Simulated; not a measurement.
**MoH4O5, one structure, two calculations**

Cell: a Materials Project structure (computed, not necessarily an observed phase), atoms as given.

Space group Pc (No. 7); a = 6.8519, b = 3.9970, c = 7.8508 Å, β = 91.20°.

| site | Wyckoff | site symmetry | x | y | z |
| --- | --- | --- | --- | --- | --- |
| H1 | 2a | 1 | 0.4550 | 0.0915 | 0.0697 |
| H2 | 2a | 1 | 0.5842 | 0.9343 | 0.9286 |
| H5 | 2a | 1 | 0.3311 | 0.6055 | 0.8705 |
| H6 | 2a | 1 | 0.6472 | 0.3566 | 0.6832 |
| Mo | 2a | 1 | 0.9936 | 0.5848 | 0.7172 |
| O11 | 2a | 1 | 0.9996 | 0.4883 | 0.9956 |
| O13 | 2a | 1 | 0.5040 | 0.8786 | 0.0252 |
| O15 | 2a | 1 | 0.9856 | 0.0238 | 0.7377 |
| O17 | 2a | 1 | 0.2710 | 0.5337 | 0.7614 |
| O18 | 2a | 1 | 0.7173 | 0.5221 | 0.7566 |

One atom of each set is listed.

First run. The numbers come from a DFT calculation (PBE, plane waves and PAW, scalar-relativistic, 420 eV cutoff, Γ-centred 4×6×3 k-points, Fermi–Dirac smearing 0.02 eV).

| site | V_zz (10²¹ V/m²) | η |
| --- | --- | --- |
| H1 | 3.82 | 0.11 |
| H2 | 4.14 | 0.08 |
| H5 | 3.63 | 0.04 |
| H6 | 3.23 | 0.03 |
| Mo | -10.59 | 0.39 |
| O11 | -3.10 | 0.58 |
| O13 | -14.24 | 0.84 |
| O15 | 1.97 | 0.23 |
| O17 | 9.80 | 0.58 |
| O18 | 9.57 | 0.57 |

Second run. The same atoms and settings, except that the functional is r2SCAN and the cutoff is 500 eV.

(1) Given the first result, estimate the second.

Answers

(1) 

```csv
site,V_zz,η,change of V_zz
H1,3.74,0.11,-0.08
H2,4.05,0.09,-0.09
H5,3.54,0.04,-0.09
H6,3.14,0.04,-0.09
Mo,-10.84,0.37,-0.25
O11,-3.21,0.64,-0.11
O13,-14.72,0.83,-0.48
O15,2.12,0.19,+0.15
O17,10.10,0.60,+0.30
O18,9.86,0.59,+0.29
```

The largest change of V_zz is on O13, from -14.24 to -14.72. In per cent, |V_zz| changes by -3 to -2 on H, +2 on Mo, +3 to +8 on O (all sites that start above 0.5).

Without spin–orbit coupling (the program notes it for Mo) the gradients can shift by some per cent, and by up to a factor of two, as the program warns. The lattice is static: at room temperature water may turn and average the couplings of its hydrogen.
For the first run: The largest force is 0.9 eV/Å, so the atoms aren't at the calculated equilibrium and relaxing them would move these values.
For the second run: At this cell the r2SCAN pressure is -7 GPa, so with r2SCAN the cell would shrink if it were relaxed. The entry's cell may itself be off. The largest force is 1.3 eV/Å, so the atoms aren't at the calculated equilibrium and relaxing them would move these values.

Cost: of two timed runs behind this (inputs of 20 atoms), the shorter took 61 s of wall time and the longer 1.9 min, on one thread of Arm Neoverse V2. Launch command: `dft run input.yaml --threads 1 --pin off --max-ram 2560MiB --backend cpu --events-out ev --progress --plain --runs-dir out`. The hosts were shared, and the program was a development build.
